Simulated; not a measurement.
# Relaxing InGaAs2

These are results of DFT PBEsol, scalar-relativistic, plane waves, PAW, not measurements. Settings: 420 eV cutoff, 12×12×12 k-mesh, Gaussian smearing of 0.10 eV, no spin polarisation.

What was changed: relaxed at 90 GPa.

Other phases may be more stable at this pressure.

Command:

```bash
dft run input.yaml --threads 1 --pin off --max-ram 2560MiB --backend cpu --events-out ev --progress --plain --runs-dir out
```

Input:

```yaml
crystal:
  lattice:
    - [1.7681245965, 1.0208272118, 6.0197476161]
    - [-1.7681245965, 1.0208272118, 6.0197476161]
    - [0.0, -2.0416544235, 6.0197476161]
  atoms:
    - { symbol: In, position: [0.6201509576, 0.6201509576, 0.6201509576] }
    - { symbol: Ga, position: [0.1262558164, 0.1262558164, 0.1262558164] }
    - { symbol: As, position: [0.0090068467, 0.0090068467, 0.0090068467] }
    - { symbol: As, position: [0.4945873792, 0.4945873792, 0.4945873792] }
basis:
  ecutwfc: 420
kpoints:
  mp_grid: { grid: [12, 12, 12] }
hamiltonian:
  xc: pbesol
scf:
  occupations: { method: gaussian, width: 0.1 }
output:
  forces: true
  stress: true
  eigenvalues: true
relax:
  adjacent_minimum: "off"
  f_tol: 0.008
  max_steps: 50
  cell: { stress_tol: 0.08, p_target: 90.0 }
```

F is the free energy. Steps run on the plane waves of an earlier cell, but the last one, and at times one on the way, on a freshly chosen basis, so a repeated geometry can differ a little in energy. The relaxation lowers the enthalpy F + PV at the target pressure, so F itself can rise.

Steps:

| step | F − F(1) (eV) | largest force component (eV/Å) | V (Å³/atom) | P (GPa) |
| --- | --- | --- | --- | --- |
| 1 | 0.0000 | 0.356 | 16.298 | 73.12 |
| 2 | 3.1692 | 0.868 | 14.854 | 107.31 |
| 3 | 1.6576 | 0.556 | 15.459 | 90.35 |
| 4 | 1.5960 | 0.732 | 15.444 | 87.66 |
| 5 | 1.7591 | 1.165 | 15.299 | 85.71 |
| 6 | 2.0741 | 1.258 | 15.077 | 85.21 |
| 7 | 2.8337 | 0.504 | 14.525 | 87.82 |
| 8 | 2.7706 | 0.875 | 14.264 | 85.05 |
| 9 | 3.0120 | 0.870 | 13.708 | 89.19 |
| 10 | 3.6153 | 0.434 | 13.019 | 98.83 |
| 11 | 3.6825 | 0.718 | 12.725 | 97.67 |
| 12 | 3.9999 | 0.873 | 12.467 | 97.19 |
| 13 | 3.3509 | 0.282 | 12.746 | 81.06 |
| 14 | 3.7587 | 0.099 | 12.551 | 89.73 |
| 15 | 3.7803 | 0.049 | 12.541 | 90.04 |
| 16 | 3.7710 | 0.007 | 12.545 | 89.99 |
| 17 | 3.7748 | 0.001 | 12.544 | 90.00 |
| 18 | 2.9019 | 0.281 | 12.544 | 104.65 |
| 19 | 2.0849 | 0.362 | 12.764 | 95.43 |
| 20 | 1.5446 | 0.153 | 12.986 | 88.00 |
| 21 | 1.7162 | 0.035 | 12.908 | 90.42 |
| 22 | 1.6893 | 0.003 | 12.920 | 90.05 |
| 23 | 1.6895 | 0.023 | 12.920 | 90.06 |
| 24 | 1.6851 | 0.001 | 12.922 | 90.00 |
| 25 | 1.6835 | 0.002 | 12.922 | 90.00 |

Relaxed structure:

```yaml
crystal:
  lattice:
    - [1.28212, 0.74023, 9.07705]
    - [-1.28212, 0.74023, 9.07705]
    - [0.00000, -1.48047, 9.07705]
  atoms:
    - { symbol: In, position: [0.60522, 0.60522, 0.60522] }
    - { symbol: Ga, position: [0.10634, 0.10634, 0.10634] }
    - { symbol: As, position: [0.02362, 0.02362, 0.02362] }
    - { symbol: As, position: [0.51482, 0.51482, 0.51482] }
```

It takes space group R3m (No. 160, trigonal). Conventional cell: a = 2.564 Å, b = 2.564 Å, c = 27.231 Å, α = 90.00°, β = 90.00°, γ = 120.00°. Around In (site symmetry 3m) lie 4 As at 2.46 to 2.75 Å and 6 In at 2.56 Å. Ga (site symmetry 3m) is surrounded by 4 As at 2.25 to 2.53 Å and 6 Ga at 2.56 Å. As (site symmetry 3m) is surrounded by 1 Ga at 2.25 Å and 6 As at 2.56 Å. Around As (site symmetry 3m) lie 1 In at 2.46 Å and 3 Ga at 2.53 Å and 6 As at 2.56 Å.

The run converged. Time: 5.5 min on 1 thread of AMD EPYC 9R45 96-Core Processor (Zen 5), with other jobs on the host, peak memory 0.67 GiB.